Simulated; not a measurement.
## Relaxing Si$_{17}$C$_{16}$

Method: DFT PBE, scalar-relativistic, plane waves, PAW. (420 eV cutoff, 2×2×2 k-mesh, Gaussian smearing of 0.02 eV, no spin polarisation)

What was changed: Si interstitial, charge +0, atoms relaxed.

In a supercell of 33 atoms the defect feels its periodic images, and the cell reads as a metal on the mesh, so a level in the gap can't be told from a carrier in the bands.

Spin polarisation was left out.

Command:

```bash
dft run input.yaml --threads 4 --pin off --max-ram 8192MiB --backend cpu --events-out ev --progress --plain --runs-dir out
```

Input:

```yaml
crystal:
  lattice:
    - [6.1838730322, 0.0, 0.0]
    - [-3.0919365161, 5.3553911397, 0.0]
    - [0.0, 0.0, 10.1485845858]
  atoms:
    - { symbol: Si, position: [0.1666666667, 0.3333333333, 0.2497908536] }
    - { symbol: Si, position: [0.1666666667, 0.3333333333, 0.7497908536] }
    - { symbol: Si, position: [0.1666666667, 0.8333333333, 0.2497908536] }
    - { symbol: Si, position: [0.1666666667, 0.8333333333, 0.7497908536] }
    - { symbol: Si, position: [0.6666666667, 0.3333333333, 0.2497908536] }
    - { symbol: Si, position: [0.6666666667, 0.3333333333, 0.7497908536] }
    - { symbol: Si, position: [0.6666666667, 0.8333333333, 0.2497908536] }
    - { symbol: Si, position: [0.6666666667, 0.8333333333, 0.7497908536] }
    - { symbol: Si, position: [0.3333333333, 0.1666666667, 0.4997908536] }
    - { symbol: Si, position: [0.3333333333, 0.1666666667, 0.9997908536] }
    - { symbol: Si, position: [0.3333333333, 0.6666666667, 0.4997908536] }
    - { symbol: Si, position: [0.3333333333, 0.6666666667, 0.9997908536] }
    - { symbol: Si, position: [0.8333333333, 0.1666666667, 0.4997908536] }
    - { symbol: Si, position: [0.8333333333, 0.1666666667, 0.9997908536] }
    - { symbol: Si, position: [0.8333333333, 0.6666666667, 0.4997908536] }
    - { symbol: Si, position: [0.8333333333, 0.6666666667, 0.9997908536] }
    - { symbol: C, position: [0.1666666667, 0.3333333333, 0.4377091464] }
    - { symbol: C, position: [0.1666666667, 0.3333333333, 0.9377091464] }
    - { symbol: C, position: [0.1666666667, 0.8333333333, 0.4377091464] }
    - { symbol: C, position: [0.1666666667, 0.8333333333, 0.9377091464] }
    - { symbol: C, position: [0.6666666667, 0.3333333333, 0.4377091464] }
    - { symbol: C, position: [0.6666666667, 0.3333333333, 0.9377091464] }
    - { symbol: C, position: [0.6666666667, 0.8333333333, 0.4377091464] }
    - { symbol: C, position: [0.6666666667, 0.8333333333, 0.9377091464] }
    - { symbol: C, position: [0.3333333333, 0.1666666667, 0.1877091464] }
    - { symbol: C, position: [0.3333333333, 0.1666666667, 0.6877091464] }
    - { symbol: C, position: [0.3333333333, 0.6666666667, 0.1877091464] }
    - { symbol: C, position: [0.3333333333, 0.6666666667, 0.6877091464] }
    - { symbol: C, position: [0.8333333333, 0.1666666667, 0.1877091464] }
    - { symbol: C, position: [0.8333333333, 0.1666666667, 0.6877091464] }
    - { symbol: C, position: [0.8333333333, 0.6666666667, 0.1877091464] }
    - { symbol: C, position: [0.8333333333, 0.6666666667, 0.6877091464] }
    - { symbol: Si, position: [-0.0038275809, -0.0095274514, 0.1077895062] }
basis:
  ecutwfc: 420
  xc_grid: 2
kpoints:
  mp_grid: { grid: [2, 2, 2], shift: [0.0, 0.0, 0.0] }
hamiltonian:
  xc: pbe
scf:
  occupations: { method: gaussian, width: 0.02 }
output:
  forces: true
  stress: false
  eigenvalues: true
  write_density: true
  write_potential: true
  elf: true
  volumetric_format: npy
relax:
  adjacent_minimum: "off"
  f_tol: 0.02
  max_steps: 60
```

F is the free energy.

Steps:

```csv
step,F − F(1) (eV),largest force component (eV/Å)
1,0.0000,5.469
2,-1.5898,3.052
3,-2.2554,0.716
4,-2.3051,0.421
5,-2.3323,0.145
6,-2.3512,0.300
7,-2.3546,0.126
8,-2.3572,0.053
9,-2.3579,0.023
10,-2.3580,0.026
11,-2.3581,0.009
```

Relaxed structure:

```xyz
33
Lattice="6.1839 0.0000 0.0000 -3.0919 5.3554 0.0000 0.0000 0.0000 10.1486" Properties=species:S:1:pos:R:3 pbc="T T T"
Si    0.0069    1.9323    2.6292
Si    0.0035    1.7896    7.5761
Si   -1.4666    4.4153    2.6462
Si   -1.5397    4.4577    7.5811
Si    3.1021    1.7775    2.5929
Si    3.0995    1.7793    7.5707
Si    1.4209    4.3812    2.6294
Si    1.5425    4.4553    7.5761
Si    1.5531    0.8962    5.0698
Si    1.5584    0.9096   10.0594
Si   -0.0023    3.5700    5.1043
Si   -0.0035    3.5710   10.0860
Si    4.6367    0.8918    5.0670
Si    4.6490    0.8848   10.0582
Si    3.0911    3.5598    5.0698
Si    3.0822    3.5494   10.0591
C     0.0020    1.7963    4.4656
C     0.0034    1.8166    9.4564
C    -1.5417    4.4588    4.4767
C    -1.5239    4.4489    9.4646
C     3.0960    1.7811    4.4581
C     3.1075    1.7749    9.4500
C     1.5359    4.4532    4.4657
C     1.5191    4.4422    9.4562
C     1.5930    0.9852    1.9031
C     1.5469    0.8895    6.9614
C    -0.0319    3.5874    1.8551
C     0.0010    3.5681    6.9569
C     4.6228    0.9001    1.9071
C     4.6466    0.8860    6.9555
C     3.0340    3.4812    1.9030
C     3.0938    3.5688    6.9615
Si    0.0383   -0.0236    1.4450
```

The run converged. It took 59 s on 4 threads of Arm Neoverse V1, on a shared host, peak memory 1.1 GiB.